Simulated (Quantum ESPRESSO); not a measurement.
# Fe (P-1) in Quantum ESPRESSO: equation of state

How stiff is Fe in PBEsol, and what volume does it want? The cell is scaled to several volumes.

Everything below comes from runs of Quantum ESPRESSO 7.5. Logs are shortened: lines on timing, memory, paths and dates and some standing lists are left out, and cuts for length are marked.

## (1) The crystal as given

The typed cell holds 2 atoms: a = 2.415 Å, b = 2.647 Å, c = 4.273 Å, α = 89.96°, β = 89.90°, γ = 63.01°.

This isn't the form of Fe at room conditions, which is bcc.

## (2) Single point, PBEsol, collinear spin, ferromagnetic start, 11.44 Å³/atom

pw.in

```
&CONTROL
  calculation = 'scf'
  prefix = 'pwscf'
  outdir = './tmp'
  pseudo_dir = './pseudo'
  tstress = .true.
  disk_io = 'nowf'
/
&SYSTEM
  ibrav = 0
  nat = 2
  ntyp = 1
  ecutwfc = 56
  ecutrho = 448
  nbnd = 27
  occupations = 'smearing'
  smearing = 'fd'
  degauss = 0.00367493
  nspin = 2
  starting_magnetization(1) = 0.1875
/
&ELECTRONS
  conv_thr = 4d-10
  electron_maxstep = 120
  mixing_beta = 0.3
/
ATOMIC_SPECIES
Fe    55.8450 fe_pbesol_v1.5.uspp.F.UPF
CELL_PARAMETERS angstrom
   2.3660663217    0.0000000000    0.0000000000
   1.1767337509    2.3105242992    0.0000000000
   0.0071095420   -0.0001576676    4.1858564258
ATOMIC_POSITIONS crystal
Fe     0.1369953700    0.2294846600    0.2499991000
Fe     0.8630046300    0.7705153400    0.7500009000
K_POINTS automatic
12 11 6 0 0 0
```

Potentials or basis: GBRV 1.5 PBEsol.

The run is started by

```console
OMP_NUM_THREADS=1 mpirun -n 2 pw.x -nk 2 -in pw.in > pw.out
```

pw.out:

```text
This program is part of the open-source Quantum ESPRESSO suite
     for quantum simulation of materials; please cite
[... 13 lines left out ...]
     --------------------
     sticks:   dense  smooth     PW     G-vecs:    dense   smooth      PW
     Sum         693     347    119                24739     8749    1755

     Using Slab Decomposition

     bravais-lattice index     =            0
     lattice parameter (alat)  =       4.4712  a.u.
     unit-cell volume          =     154.4253 (a.u.)^3
     number of atoms/cell      =            2
     number of atomic types    =            1
     number of electrons       =        32.00
     number of Kohn-Sham states=           27
     kinetic-energy cutoff     =      56.0000  Ry
     charge density cutoff     =     448.0000  Ry
     scf convergence threshold =      4.0E-10
     mixing beta               =       0.3000
     number of iterations used =            8  plain     mixing
     Exchange-correlation= SLA  PW   PSX  PSC
                           (   1   4  10   8   0   0   0)

     celldm(1)=   4.471217  celldm(2)=   0.000000  celldm(3)=   0.000000
     celldm(4)=   0.000000  celldm(5)=   0.000000  celldm(6)=   0.000000

     crystal axes: (cart. coord. in units of alat)
               a(1) = (   1.000000   0.000000   0.000000 )
               a(2) = (   0.497338   0.976526   0.000000 )
               a(3) = (   0.003005  -0.000067   1.769120 )

     reciprocal axes: (cart. coord. in units 2 pi/alat)
               b(1) = (  1.000000 -0.509293 -0.001718 )
               b(2) = ( -0.000000  1.024039  0.000039 )
               b(3) = (  0.000000  0.000000  0.565253 )

     PseudoPot. # 1 for Fe read from file:
     fe_pbesol_v1.5.uspp.F.UPF
     Pseudo is Ultrasoft + core correction, Zval = 16.0
     Generated by new atomic code, or converted to UPF format
     Using radial grid of  861 points,  6 beta functions with:
                l(1) =   0
                l(2) =   0
                l(3) =   1
                l(4) =   1
                l(5) =   2
                l(6) =   2
     Q(r) pseudized with  8 coefficients,  rinner =    1.000   1.000   1.000
                                                       1.000   1.000

     atomic species   valence    mass     pseudopotential
     Fe               16.00    55.84500     Fe( 1.00)

     Starting magnetic structure
     atomic species   magnetization
     Fe              0.188

      2 Sym. Ops., with inversion, found

   Cartesian axes

     site n.     atom                  positions (alat units)
         1        Fe     tau(   1) = (   0.2518779   0.2240810   0.4422785  )
         2        Fe     tau(   2) = (   1.2484645   0.7523780   1.3268420  )

     number of k points=   398  Fermi-Dirac smearing, width (Ry)=  0.0037

     Number of k-points >= 100: set verbosity='high' to print them.

     Dense  grid:    24739 G-vectors     FFT dimensions: (  32,  36,  54)

     Smooth grid:     8749 G-vectors     FFT dimensions: (  24,  24,  40)

     Check: negative core charge=   -0.000042
     Generating pointlists ...
     new r_m :   0.4125 (alat units)  1.8444 (a.u.) for type    1

     Initial potential from superposition of free atoms

     starting charge      30.0000, renormalised to      32.0000
     Starting wfcs are   26 randomized atomic wfcs +    1 random wfcs

     Self-consistent Calculation

     iteration #  1     ecut=    56.00 Ry     beta= 0.30
     Davidson diagonalization with overlap
     ethr =  1.00E-02,  avg # of iterations =  4.7

     total energy              =    -499.32097851 Ry
     estimated scf accuracy    <       5.06208598 Ry

     total magnetization       =     3.15 Bohr mag/cell
     absolute magnetization    =     3.19 Bohr mag/cell

     iteration #  2     ecut=    56.00 Ry     beta= 0.30
     Davidson diagonalization with overlap
     ethr =  1.00E-02,  avg # of iterations =  2.0

     total energy              =    -500.34308537 Ry
     estimated scf accuracy    <       0.12471439 Ry

     total magnetization       =     5.01 Bohr mag/cell
     absolute magnetization    =     5.06 Bohr mag/cell

     iteration #  3     ecut=    56.00 Ry     beta= 0.30
     Davidson diagonalization with overlap
     ethr =  3.90E-04,  avg # of iterations =  1.6

     total energy              =    -500.36663289 Ry
     estimated scf accuracy    <       0.00710912 Ry

     total magnetization       =     4.89 Bohr mag/cell
     absolute magnetization    =     4.96 Bohr mag/cell

     iteration #  4     ecut=    56.00 Ry     beta= 0.30
     Davidson diagonalization with overlap
     ethr =  2.22E-05,  avg # of iterations =  2.9

     total energy              =    -500.36809620 Ry
     estimated scf accuracy    <       0.00073939 Ry

     total magnetization       =     4.87 Bohr mag/cell
     absolute magnetization    =     4.98 Bohr mag/cell

     iteration #  5     ecut=    56.00 Ry     beta= 0.30
     Davidson diagonalization with overlap
     ethr =  2.31E-06,  avg # of iterations =  2.5

     total energy              =    -500.36835518 Ry
     estimated scf accuracy    <       0.00008249 Ry

     total magnetization       =     4.85 Bohr mag/cell
     absolute magnetization    =     4.99 Bohr mag/cell

     iteration #  6     ecut=    56.00 Ry     beta= 0.30
     Davidson diagonalization with overlap
     ethr =  2.58E-07,  avg # of iterations =  2.0

     total energy              =    -500.36840020 Ry
     estimated scf accuracy    <       0.00001967 Ry

     total magnetization       =     4.85 Bohr mag/cell
     absolute magnetization    =     5.01 Bohr mag/cell

     iteration #  7     ecut=    56.00 Ry     beta= 0.30
     Davidson diagonalization with overlap
     ethr =  6.15E-08,  avg # of iterations =  1.6

     total energy              =    -500.36840735 Ry
     estimated scf accuracy    <       0.00000477 Ry

     total magnetization       =     4.85 Bohr mag/cell
     absolute magnetization    =     5.01 Bohr mag/cell

     iteration #  8     ecut=    56.00 Ry     beta= 0.30
     Davidson diagonalization with overlap
     ethr =  1.49E-08,  avg # of iterations =  1.6

     total energy              =    -500.36840961 Ry
     estimated scf accuracy    <       0.00000087 Ry

     total magnetization       =     4.86 Bohr mag/cell
     absolute magnetization    =     5.02 Bohr mag/cell

     iteration #  9     ecut=    56.00 Ry     beta= 0.30
     Davidson diagonalization with overlap
     ethr =  2.70E-09,  avg # of iterations =  1.4

     total energy              =    -500.36840994 Ry
     estimated scf accuracy    <       0.00000021 Ry

     total magnetization       =     4.86 Bohr mag/cell
     absolute magnetization    =     5.02 Bohr mag/cell

     iteration # 10     ecut=    56.00 Ry     beta= 0.30
     Davidson diagonalization with overlap
     ethr =  6.72E-10,  avg # of iterations =  1.5

     total energy              =    -500.36841007 Ry
     estimated scf accuracy    <       0.00000028 Ry

     total magnetization       =     4.86 Bohr mag/cell
     absolute magnetization    =     5.02 Bohr mag/cell

     iteration # 11     ecut=    56.00 Ry     beta= 0.30
     Davidson diagonalization with overlap
     ethr =  6.72E-10,  avg # of iterations =  1.4

     total energy              =    -500.36841012 Ry
     estimated scf accuracy    <       0.00000003 Ry

     total magnetization       =     4.86 Bohr mag/cell
     absolute magnetization    =     5.02 Bohr mag/cell

     iteration # 12     ecut=    56.00 Ry     beta= 0.30
     Davidson diagonalization with overlap
     ethr =  8.45E-11,  avg # of iterations =  1.7

     Magnetic moment per site  (integrated on atomic sphere of radius R)
     atom   1 (R=0.413)  charge= 14.1831  magn=  2.4353
     atom   2 (R=0.413)  charge= 14.1831  magn=  2.4353

     End of self-consistent calculation

     Number of k-points >= 100: set verbosity='high' to print the bands.

     the Fermi energy is    18.0820 ev

!    total energy              =    -500.36841015 Ry
     estimated scf accuracy    <          3.7E-10 Ry
     smearing contrib. (-TS)   =      -0.00118118 Ry
     internal energy E=F+TS    =    -500.36722897 Ry

     The total energy is F=E-TS. E is the sum of the following terms:
     one-electron contribution =    -228.88964984 Ry
     hartree contribution      =     133.37071466 Ry
     xc contribution           =     -57.90309119 Ry
     ewald contribution        =    -346.94520259 Ry

     total magnetization       =     4.86 Bohr mag/cell
     absolute magnetization    =     5.02 Bohr mag/cell

     convergence has been achieved in  12 iterations

     Computing stress (Cartesian axis) and pressure

          total   stress  (Ry/bohr**3)                   (kbar)     P=      -17.38
  -0.00009602  -0.00000925   0.00000556          -14.13       -1.36        0.82
  -0.00000925  -0.00016497   0.00000007           -1.36      -24.27        0.01
   0.00000556   0.00000007  -0.00009354            0.82        0.01      -13.76

=------------------------------------------------------------------------------=
   JOB DONE.
=------------------------------------------------------------------------------=
```

Wall time 2.4 min (2 MPI ranks of Intel Xeon Platinum 8488C (Sapphire Rapids), shared host); peak memory 0.56 GiB.

Results:

* Free energy: -6807.8590 eV
* Pressure: -1.7 GPa
* Band gap on the k mesh: none (metal or under the smearing width)
* Net moment: 4.86 μB per cell
* Absolute moment: 5.02 μB per cell
* Site moments: Fe +2.44 μB
* Valence electrons inside the program's atomic spheres: Fe 14.18

## (3) Single point, PBEsol, collinear spin, ferromagnetic start, 11.69 Å³/atom

Changes to pw.in since step 2:

```diff
@@ -29,5 +29,5 @@
 CELL_PARAMETERS angstrom
-   2.3660663217    0.0000000000    0.0000000000
-   1.1767337509    2.3105242992    0.0000000000
-   0.0071095420   -0.0001576676    4.1858564258
+   2.3827293096    0.0000000000    0.0000000000
+   1.1850208813    2.3267961332    0.0000000000
+   0.0071596109   -0.0001587780    4.2153352592
 ATOMIC_POSITIONS crystal
```

Potentials or basis: GBRV 1.5 PBEsol.

The run is started by

```console
OMP_NUM_THREADS=1 mpirun -n 2 pw.x -nk 2 -in pw.in > pw.out
```

Run time: 2.4 min. Hardware: 2 MPI ranks of Intel Xeon Platinum 8488C (Sapphire Rapids), shared host; peak memory 0.56 GiB.

It converged, with:

| Property | Result |
| --- | --- |
| Free energy | -6807.8487 eV |
| Pressure | -5.1 GPa |
| Band gap on the k mesh | none (metal or under the smearing width) |
| Net moment | 4.95 μB per cell |
| Absolute moment | 5.12 μB per cell |
| Site moments | Fe +2.48 μB |
| Valence electrons inside the program's atomic spheres | Fe 14.20 |

## (4) Single point, PBEsol, collinear spin, ferromagnetic start, 11.93 Å³/atom

Changes to pw.in since step 3:

```diff
@@ -29,5 +29,5 @@
 CELL_PARAMETERS angstrom
-   2.3827293096    0.0000000000    0.0000000000
-   1.1850208813    2.3267961332    0.0000000000
-   0.0071596109   -0.0001587780    4.2153352592
+   2.3991624448    0.0000000000    0.0000000000
+   1.1931936974    2.3428435102    0.0000000000
+   0.0072089890   -0.0001598730    4.2444074556
 ATOMIC_POSITIONS crystal
```

The run is started by

```console
OMP_NUM_THREADS=1 mpirun -n 2 pw.x -nk 2 -in pw.in > pw.out
```

Run time: 3.5 min. Hardware: 2 MPI ranks of Intel Xeon Platinum 8488C (Sapphire Rapids), shared host; peak memory 0.58 GiB.

The run converged. Its results:

| Item | Value |
| --- | --- |
| Free energy | -6807.8288 eV |
| Pressure | -7.9 GPa |
| Band gap on the k mesh | none (metal or under the smearing width) |
| Net moment | 5.05 μB per cell |
| Absolute moment | 5.23 μB per cell |
| Site moments | Fe +2.54 μB |
| Valence electrons inside the program's atomic spheres | Fe 14.22 |

## (5) Single point, PBEsol, collinear spin, ferromagnetic start, 12.17 Å³/atom

Changes to pw.in since step 4:

```diff
@@ -29,5 +29,5 @@
 CELL_PARAMETERS angstrom
-   2.3991624448    0.0000000000    0.0000000000
-   1.1931936974    2.3428435102    0.0000000000
-   0.0072089890   -0.0001598730    4.2444074556
+   2.4153734936    0.0000000000    0.0000000000
+   1.2012560615    2.3586740141    0.0000000000
+   0.0072576999   -0.0001609533    4.2730867543
 ATOMIC_POSITIONS crystal
```

The run is started by

```console
OMP_NUM_THREADS=1 mpirun -n 2 pw.x -nk 2 -in pw.in > pw.out
```

Wall time 3.7 min (2 MPI ranks of Intel Xeon Platinum 8488C (Sapphire Rapids), shared host); peak memory 0.58 GiB.

It converged, with:

* Free energy: -6807.8010 eV
* Pressure: -10.4 GPa
* Band gap on the k mesh: none (metal or under the smearing width)
* Net moment: 5.14 μB per cell
* Absolute moment: 5.33 μB per cell
* Site moments: Fe +2.59 μB
* Valence electrons inside the program's atomic spheres: Fe 14.24

## (6) Single point, PBEsol, collinear spin, ferromagnetic start, 12.42 Å³/atom

Changes to pw.in since step 5:

```diff
@@ -29,5 +29,5 @@
 CELL_PARAMETERS angstrom
-   2.4153734936    0.0000000000    0.0000000000
-   1.2012560615    2.3586740141    0.0000000000
-   0.0072576999   -0.0001609533    4.2730867543
+   2.4313698107    0.0000000000    0.0000000000
+   1.2092116315    2.3742948270    0.0000000000
+   0.0073057655   -0.0001620192    4.3013861668
 ATOMIC_POSITIONS crystal
```

Potentials or basis: GBRV 1.5 PBEsol.

The run is started by

```console
OMP_NUM_THREADS=1 mpirun -n 2 pw.x -nk 2 -in pw.in > pw.out
```

It took 3.8 min on 2 MPI ranks of Intel Xeon Platinum 8488C (Sapphire Rapids), shared host; peak memory 0.6 GiB.

The run converged. Its results:

```
Free energy                                           : -6807.7659 eV
Pressure                                              : -12.7 GPa
Band gap on the k mesh                                : none (metal or under the smearing width)
Net moment                                            : 5.22 μB per cell
Absolute moment                                       : 5.42 μB per cell
Site moments                                          : Fe +2.63 μB
Valence electrons inside the program's atomic spheres : Fe 14.25
```

## (7) Single point, PBEsol, collinear spin, ferromagnetic start, 12.66 Å³/atom

Changes to pw.in since step 6:

```diff
@@ -29,5 +29,5 @@
 CELL_PARAMETERS angstrom
-   2.4313698107    0.0000000000    0.0000000000
-   1.2092116315    2.3742948270    0.0000000000
-   0.0073057655   -0.0001620192    4.3013861668
+   2.4471583688    0.0000000000    0.0000000000
+   1.2170638751    2.3897127579    0.0000000000
+   0.0073532069   -0.0001630713    4.3293180285
 ATOMIC_POSITIONS crystal
```

The run is started by

```console
OMP_NUM_THREADS=1 mpirun -n 2 pw.x -nk 2 -in pw.in > pw.out
```

Wall time 3.7 min (2 MPI ranks of Intel Xeon Platinum 8488C (Sapphire Rapids), shared host); peak memory 0.62 GiB.

Results (log left out):

* Free energy: -6807.7241 eV
* Pressure: -14.8 GPa
* Band gap on the k mesh: none (metal or under the smearing width)
* Net moment: 5.29 μB per cell
* Absolute moment: 5.50 μB per cell
* Site moments: Fe +2.67 μB
* Valence electrons inside the program's atomic spheres: Fe 14.27

## (8) Single point, PBEsol, collinear spin, ferromagnetic start, 12.90 Å³/atom

Changes to pw.in since step 7:

```diff
@@ -29,5 +29,5 @@
 CELL_PARAMETERS angstrom
-   2.4471583688    0.0000000000    0.0000000000
-   1.2170638751    2.3897127579    0.0000000000
-   0.0073532069   -0.0001630713    4.3293180285
+   2.4627457850    0.0000000000    0.0000000000
+   1.2248160833    2.4049342687    0.0000000000
+   0.0074000439   -0.0001641100    4.3568940460
 ATOMIC_POSITIONS crystal
```

The run is started by

```console
OMP_NUM_THREADS=1 mpirun -n 2 pw.x -nk 2 -in pw.in > pw.out
```

Run time: 3.6 min. Hardware: 2 MPI ranks of Intel Xeon Platinum 8488C (Sapphire Rapids), shared host; peak memory 0.62 GiB.

Results (log left out):

| Quantity | Value |
| --- | --- |
| Free energy | -6807.6763 eV |
| Pressure | -16.6 GPa |
| Band gap on the k mesh | none (metal or under the smearing width) |
| Net moment | 5.37 μB per cell |
| Absolute moment | 5.58 μB per cell |
| Site moments | Fe +2.71 μB |
| Valence electrons inside the program's atomic spheres | Fe 14.29 |

## (9) Equation of state, PBEsol, collinear spin, ferromagnetic start

Potentials or basis: GBRV 1.5 PBEsol.

No new run: the results of the series are fitted here.

What came out:

```
Equilibrium volume                        : 11.31 Å³/atom (rough: see the caveat)
Bulk modulus at fixed shape and positions : 165 GPa (rough)
```

Energy against volume, from the lowest point:
```tsv
volume (Å³/atom)	energy (meV/atom)
11.442	0.00
11.685	5.18
11.929	15.10
12.172	29.02
12.415	46.56
12.659	67.47
12.902	91.35
```

Caveat: the minimum lies near or beyond the end of the volumes run; the cell was scaled at fixed shape and fractional positions, which overstates the stiffness of a crystal with free parameters, most of all of layers and chains.
